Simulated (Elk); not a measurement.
# LaN: equation of state with PBEsol

Crystal: LaN.

```
La N
1.0
     4.45848    0.00000    0.00000
     0.00000    4.45848    0.00000
     0.00000    0.00000    3.75611
La N
2 2
Direct
  0.00000 0.50000 0.73851
  0.50000 0.00000 0.26149
  0.00000 0.00000 0.00000
  0.50000 0.50000 0.00000
```

The cell comes from a database or a generator and needn't be the stable form of this composition.

- Program: Elk 11.2.3 (patched build)
- Task: equation of state
- Functional: PBEsol
- Potentials or basis: APW+lo converged
- rgkmax: 10
- k mesh: 6 × 6 × 7
- Occupations: fermi-dirac, width 0.05 eV
- Spin: no spin polarisation

```
Equilibrium volume                        : 17.97 Å³/atom
Bulk modulus at fixed shape and positions : 118 GPa
Pressure derivative of the bulk modulus   : 4.1
```

Energy against volume, from the lowest point:
```tsv
volume (Å³/atom)	energy (meV/atom)
17.546	3.82
17.919	0.00
18.293	2.00
18.666	9.19
19.039	21.10
19.413	37.22
19.786	57.16
```

All runs of the series together: 7.5 min on 8 threads of AMD EPYC 9R45 96-Core Processor (Zen 5), on a shared host.

Caveat: the cell was scaled at fixed shape and fractional positions, which overstates the stiffness of a crystal with free parameters, most of all of layers and chains. The run has no spin-orbit coupling, so splittings on La are missing.
